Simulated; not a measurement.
# Fixed-spin-moment curve of TlCrS2 (R3m)

The geometry is a structure as deposited in COD, held fixed and not relaxed.

Functional, mesh and filling: PBE, 11×11×11 k mesh, Fermi–Dirac smearing of 0.05 eV. PAW means the program on its default frozen-core files; LAPW is all-electron LAPW. Site moments are integrated in spheres about the atoms, whose radii differ between the methods.

The reference run was typed so:

```yaml
crystal:
  lattice:
    - [1.769, 1.0213326262, 7.3066666667]
    - [-1.769, 1.0213326262, 7.3066666667]
    - [0.0, -2.0426652524, 7.3066666667]
  atoms:
    - { symbol: Cr, position: [0.0, 0.0, 0.0], spin: 3.0 }
    - { symbol: Tl, position: [0.1667, 0.1667, 0.1667] }
    - { symbol: S, position: [0.39, 0.39, 0.39] }
    - { symbol: S, position: [0.61, 0.61, 0.61] }
magnetization:
  spin_polarized: true
kpoints:
  mp_grid: { grid: [11, 11, 11] }
scf:
  occupations: { method: fermi_dirac, width: 0.05 }
  lower_state_search: "off"
hamiltonian:
  xc: pbe
  pseudopotentials: { kind: paw }
output:
  forces: true
  stress: true
  eigenvalues: true
  populations: true
  dos: { projected: true, de: 0.1, e_range: [-8, 5] }
  write_density: true
  write_potential: true
  elf: true
  volumetric_format: npy
```

Command: `dft run input.yaml --threads 2 --pin off --max-ram 6144MiB --backend cpu --events-out ev --progress --plain --runs-dir out`

The input for «total moment held at 0.74 μB» by PAW differs from it in these lines, output keys apart:

```diff
-    - { symbol: Cr, position: [0.0, 0.0, 0.0], spin: 3.0 }
+    - { symbol: Cr, position: [0.0, 0.0, 0.0], spin: 0.74 }
+  initial_magnetization: 0.74
+  spin_locking: { lock_magnetization: hard }
```

The input for «total moment held at 4.02 μB» by LAPW differs from it in these lines, output keys apart:

```diff
-    - { symbol: Cr, position: [0.0, 0.0, 0.0], spin: 3.0 }
+    - { symbol: Cr, position: [0.0, 0.0, 0.0], spin: 4.02 }
+  initial_magnetization: 4.02
+  spin_locking: { lock_magnetization: hard }
-  pseudopotentials: { kind: paw }
+  pseudopotentials: { kind: all_electron, lapw: { basis_error: 0.001 } }
```

Each run fixes M = N↑ − N↓ with two Fermi levels; the holding field B = (E_F↑ − E_F↓)/2μB is the slope of the free energy against M over μB. Energies count from each method's free run. The held moment starts on the atoms that carry the free run's moments.

Q: Does the cell keep a net moment when the moments are free, and how does its energy change with a held moment?

A: The free run ends with M = 2.98 μB per cell. 
```tsv
M (μB/cell)	ΔF PAW (meV/cell)	ΔF LAPW (meV/cell)	B, PAW (T)	largest site moment, PAW (μB)	pressure, PAW (GPa)
0.00	+1074.7	+1088.5	–	0.00	-1.6
0.74	+804.6	–	-4434	0.76	1.1
1.49	+642.3	–	-8435	1.68	0.2
2.08	+321.7	+325.2	-9821	2.24	1.7
2.53	+98.4	–	-6533	2.50	3.0
3.28	+120.2	–	+10956	2.68	4.2
3.57	+341.2	–	+15568	2.72	4.4
4.02	+825.0	+827.8	+21239	2.80	5.2
```

Against an unpolarised PAW run, spin polarisation gains 268.7 meV per atom; the pressure goes from -1.6 to 4.2 GPa, the usual magnetovolume effect: the magnetic state wants the larger volume.

Q: Check μB·B = dF/dM between M = 3.28 and 3.57 μB with the PAW numbers.

A: ΔF/ΔM = +221.1 meV / 0.29 = +762.3 meV per μB, which is +13169 T with μB = 0.05788 meV/T. The mean of the two holding fields is +13262 T. The slope equals the mean of B over the step, so the two agree where B(M) is nearly straight between its ends, and here they lie within a tenth of each other.

Separate runs put a uniform field on the spins (g = 2):

```csv
field (T),M PAW (μB/cell)
200,2.983
1000,2.998
3000,3.024
```

The rows needn't lie on one branch: at M = 0 the run is unmagnetised, so slopes across such rows needn't follow B.

The runs typed with the search for lower states off end where their start leads. Spin–orbit coupling is left out although heavy atoms are present. These are results for the start and cell typed. The real compound can order otherwise, in a larger cell, or not at all, since semilocal functionals at zero temperature often overstate magnetism.

Cost: 17 timed runs behind this (inputs of 4 atoms) took 8.3 s to 4.3 min of wall time each (median 27 s), on 2 threads of Intel Xeon Platinum 8488C (Sapphire Rapids). The hosts were shared, and the program was a development build.
